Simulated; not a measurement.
Molecular dynamics on a 1×2×2 supercell (20 atoms) of AgNO3 (R3m), relaxed with r2SCAN+rVV10. Forces come from PBE in a PAW code: constant energy and volume (NVE), velocities drawn at 1700 K, steps of 2 fs. Computed, non-magnetic; the trajectory is short and the cell small, so nothing here is a converged average.

```yaml
crystal:
  lattice:
    - [2.5291445162, 1.4602022672, 2.6541125278]
    - [-5.0582890323, 2.9204045345, 5.3082250556]
    - [0.0, -5.8408090689, 5.3082250557]
  atoms:
    - { symbol: Ag, position: [0.007421318, 0.003710659, 0.003710659] }
    - { symbol: "N", position: [0.4246704705, 0.2123352352, 0.2123352352] }
    - { symbol: O, position: [0.5653505754, 0.0679035303, 0.2826752877] }
    - { symbol: O, position: [0.5653505754, 0.2826752877, 0.0679035303] }
    - { symbol: O, position: [0.1358070607, 0.2826752877, 0.2826752877] }
    - { symbol: Ag, position: [0.007421318, 0.003710659, 0.503710659] }
    - { symbol: "N", position: [0.4246704705, 0.2123352352, 0.7123352352] }
    - { symbol: O, position: [0.5653505754, 0.0679035303, 0.7826752877] }
    - { symbol: O, position: [0.5653505754, 0.2826752877, 0.5679035303] }
    - { symbol: O, position: [0.1358070607, 0.2826752877, 0.7826752877] }
    - { symbol: Ag, position: [0.007421318, 0.503710659, 0.003710659] }
    - { symbol: "N", position: [0.4246704705, 0.7123352352, 0.2123352352] }
    - { symbol: O, position: [0.5653505754, 0.5679035303, 0.2826752877] }
    - { symbol: O, position: [0.5653505754, 0.7826752877, 0.0679035303] }
    - { symbol: O, position: [0.1358070607, 0.7826752877, 0.2826752877] }
    - { symbol: Ag, position: [0.007421318, 0.503710659, 0.503710659] }
    - { symbol: "N", position: [0.4246704705, 0.7123352352, 0.7123352352] }
    - { symbol: O, position: [0.5653505754, 0.5679035303, 0.7826752877] }
    - { symbol: O, position: [0.5653505754, 0.7826752877, 0.5679035303] }
    - { symbol: O, position: [0.1358070607, 0.7826752877, 0.7826752877] }
kpoints:
  mp_grid: { grid: [4, 2, 2] }
hamiltonian:
  xc: pbe
scf:
  occupations: { method: fermi_dirac, width: 0.146 }
md:
  ensemble: nve
  temperature: 1700
  timestep: 2.0
  n_steps: 40
  initial_velocities: maxwell_boltzmann
  seed: 40
```

Run as `dft run input.yaml --threads 4 --pin off --max-ram 4608MiB --backend cpu --events-out ev --progress --plain --runs-dir out`.

Problem. What wall time did it need on 4 threads of Arm Neoverse N1, on a shared host, load about 0.9 per core, and how much host memory at the peak?

Solution. About 7 min, with a peak of 0.92 GiB.

Problem. How do temperature and energy develop?

Solution. The temperature starts at 1700 K, is lowest at step 30 (517 K, 60 fs) and ends at 710 K. The atoms start on their lattice sites with kinetic energy alone, so much of it first passes into potential energy. The conserved energy stays within 4.67 meV an atom. By the last step the atoms have moved 0.38 Å in the root mean square, the drift of the whole cell taken out, 0.66 Å at most.

| step | t (fs) | T (K) | free energy F from step 0 (meV/atom) | kinetic energy (meV/atom) | largest force (eV/Å) |
| --- | --- | --- | --- | --- | --- |
| 0 | 0 | 1700 | 0.0 | 208.8 | 0.47 |
| 1 | 2 | 1547 | 20.3 | 190.0 | 3.62 |
| 2 | 4 | 1218 | 62.9 | 149.6 | 6.19 |
| 3 | 6 | 965 | 95.0 | 118.5 | 6.90 |
| 4 | 8 | 896 | 102.6 | 110.0 | 5.94 |
| 5 | 10 | 939 | 96.6 | 115.4 | 4.87 |
| 6 | 12 | 1004 | 88.6 | 123.2 | 4.69 |
| 7 | 14 | 1055 | 82.2 | 129.5 | 4.28 |
| 8 | 16 | 1081 | 78.7 | 132.8 | 4.11 |
| 9 | 18 | 1066 | 80.5 | 130.9 | 5.72 |
| 10 | 20 | 1018 | 87.0 | 125.0 | 7.26 |
| 11 | 22 | 1022 | 87.2 | 125.5 | 8.80 |
| 12 | 24 | 1133 | 72.4 | 139.2 | 6.72 |
| 13 | 26 | 1230 | 58.9 | 151.1 | 4.27 |
| 14 | 28 | 1143 | 69.8 | 140.3 | 4.02 |
| 15 | 30 | 888 | 102.8 | 109.0 | 6.04 |
| 16 | 32 | 653 | 133.0 | 80.1 | 6.75 |
| 17 | 34 | 589 | 140.6 | 72.3 | 6.36 |
| 18 | 36 | 682 | 128.3 | 83.7 | 5.99 |
| 19 | 38 | 815 | 111.1 | 100.1 | 5.33 |
| 20 | 40 | 887 | 102.0 | 108.9 | 3.74 |
| 21 | 42 | 863 | 105.4 | 105.9 | 4.67 |
| 22 | 44 | 789 | 115.2 | 96.9 | 5.99 |
| 23 | 46 | 754 | 120.0 | 92.5 | 7.32 |
| 24 | 48 | 804 | 113.4 | 98.7 | 7.40 |
| 25 | 50 | 897 | 101.3 | 110.1 | 5.32 |
| 26 | 52 | 945 | 94.9 | 116.1 | 4.74 |
| 27 | 54 | 893 | 101.4 | 109.6 | 4.47 |
| 28 | 56 | 744 | 120.2 | 91.4 | 4.55 |
| 29 | 58 | 577 | 141.7 | 70.8 | 6.52 |
| 30 | 60 | 517 | 149.7 | 63.5 | 7.28 |
| 31 | 62 | 646 | 133.5 | 79.3 | 6.65 |
| 32 | 64 | 899 | 100.7 | 110.4 | 5.63 |
| 33 | 66 | 1090 | 75.9 | 133.9 | 3.57 |
| 34 | 68 | 1076 | 78.2 | 132.1 | 4.46 |
| 35 | 70 | 919 | 99.5 | 112.9 | 7.17 |
| 36 | 72 | 830 | 111.0 | 101.9 | 7.79 |
| 37 | 74 | 866 | 105.2 | 106.3 | 5.99 |
| 38 | 76 | 891 | 101.6 | 109.4 | 4.24 |
| 39 | 78 | 825 | 110.3 | 101.2 | 4.09 |
| 40 | 80 | 710 | 125.0 | 87.2 | 3.92 |

Positions (Å) and forces (eV/Å) at step 40:
```
Ag  -0.200  -0.171   0.256     0.540   0.620   0.054
N   -0.177  -0.221   3.148     1.109   1.831   3.138
O    0.666  -1.069   3.603    -0.531   1.434  -2.805
O    0.211   1.128   3.148    -1.438  -2.942  -0.512
O   -1.426  -0.475   3.215     0.982  -0.050  -0.728
Ag   0.112  -3.094   2.734    -0.595  -0.071  -0.151
N   -0.036  -2.935   5.776    -0.831   2.039  -1.124
O    0.858  -3.776   5.877    -0.600  -0.408   0.271
O    0.352  -1.663   5.617    -1.981  -2.371   1.833
O   -1.326  -3.258   5.638     2.745   0.801   0.590
Ag  -2.302   1.558   2.861    -0.766  -0.191  -0.370
N   -2.728   1.566   6.114     1.299   3.335  -1.600
O   -1.586   1.282   5.591    -0.978  -0.828   1.093
O   -2.906   2.896   6.301    -0.585  -3.452  -0.053
O   -3.678   0.732   6.131     0.785   0.580   0.332
Ag  -2.471  -1.222   5.304     0.391  -0.317  -0.288
N   -2.430  -1.452   8.553    -1.758  -3.064  -0.698
O   -1.506  -2.289   8.182    -1.350   1.145   1.106
O   -2.200  -0.276   8.596     1.163   2.894   0.209
O   -3.684  -1.827   8.740     2.399  -0.984  -0.294
```
